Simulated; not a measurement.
TlI (Pm-3m) under strain

A 2-atom cell of TlI started from a crystallographic database, relaxed with r2SCAN+rVV10 in a plane-wave code. It is cubic, Pm-3m (No. 221); conventional cell a = 4.186 Å, 36.69 Å³ an atom. Tl is surrounded by 8 I at 3.63 Å; I is surrounded by 8 Tl at 3.63 Å.

The axes x, y and z are those of this cell:
```
CELL_PARAMETERS angstrom
4.18642 0.00000 0.00000
0.00000 4.18642 0.00000
0.00000 0.00000 4.18642
ATOMIC_POSITIONS crystal
Tl 0.00000 0.00000 0.00000
I 0.50000 0.50000 0.50000
```

Unstrained: r2SCAN gives an indirect gap of 1.929 eV, from Γ–R (0.34 of the way from Γ) to R; the least direct gap is 2.397 eV at X. HSE06 gives an indirect gap of 2.208 eV, from X to R; the least direct gap is 2.572 eV at X. Meshes: r2SCAN 6×6×6, HSE06 4×4×4. Strains are changes of length per length. After each strain the atoms were relaxed again with r2SCAN+rVV10 within the symmetry that the strain leaves, so tilts or polar shifts that break it weren't tested; points keep the names that they have in the unstrained zone. Spin-unpolarised throughout; all numbers are computed.

Changes of the least gap in eV (an overlap counts as a negative gap):

| strain | volume change (%) | space group | r2SCAN | HSE06 |
| --- | --- | --- | --- | --- |
| uniaxial -2.64 % along x | -2.6 | P4/mmm | -0.196 | -0.272 |
| uniaxial -1.57 % along y | -1.6 | P4/mmm | -0.110 | -0.162 |

Uniaxial -2.64 % along x, other directions held. HSE06: the gap goes from 2.208 to 1.936 eV (-0.272 eV).

Uniaxial -1.57 % along y, other directions held. HSE06: the gap goes from 2.208 to 2.046 eV (-0.162 eV).

Spin-orbit coupling is left out; in compounds of Pb, Bi, Tl or Hg it can lower a gap by up to about 1 eV, split its edges or invert the bands.

Where an edge lies off the special points, it is a point of the mesh or the k point where a search put PBE's edge or least direct gap, reused for the other functionals, whose own edges may lie a little apart.

The meshes of the hybrids are coarse, so their gaps aren't converged to the digits shown.

Wall times with 2 atoms in the input: r2SCAN single point (3 runs), 1.8 to 5.3 s each; HSE06 single point (3 runs), 20 to 40 s each. They ran on 4 threads of Arm Neoverse N1 or Arm Neoverse V1. Launch command of the longest: `dft run input.yaml --threads 4 --pin off --max-ram 3686MiB --backend cpu --events-out ev --progress --plain --runs-dir out`. Each time covers all that its run computed. The hosts were shared, so the times are rough. The program was a development build.
